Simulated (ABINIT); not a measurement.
The system is CaF2 (Fluorite).

```
CELL_PARAMETERS angstrom
0.00000 2.73100 2.73100
2.73100 0.00000 2.73100
2.73100 2.73100 0.00000
ATOMIC_POSITIONS crystal
Ca 0.00000 0.00000 0.00000
F 0.75000 0.75000 0.75000
F 0.25000 0.25000 0.25000
```

Base run:

| Quantity | Value |
| --- | --- |
| Program | ABINIT 10.8.3 (patched build) |
| Functional | PBE |
| Potentials or basis | JTH PAW PBE v2.0 |
| Cutoff | 626 eV |
| k mesh | 8 × 8 × 8 |
| Occupations | fermi-dirac, width 0.05 eV |
| Spin | no spin polarisation |

Its results: band gap on the k mesh 7.29 eV, indirect (least direct gap 7.54 eV); pressure 2.0 GPa.

Q: The run is repeated on the same cell with these changes: functional from PBE to LDA; potentials or basis from JTH PAW PBE v2.0 to JTH PAW LDA v2.0. What comes out?

A: Band gap on the k mesh 6.91 eV, indirect (least direct gap 7.17 eV); pressure -6.7 GPa.

Wall times with 3 atoms in the input: PBE single point, 19 s; LDA band structure, 61 s. They ran on one thread of Arm Neoverse V2. Launch command: `abinit run.abi > log 2>&1`. This isn't a like-for-like benchmark. The hosts were shared, so the times are rough.
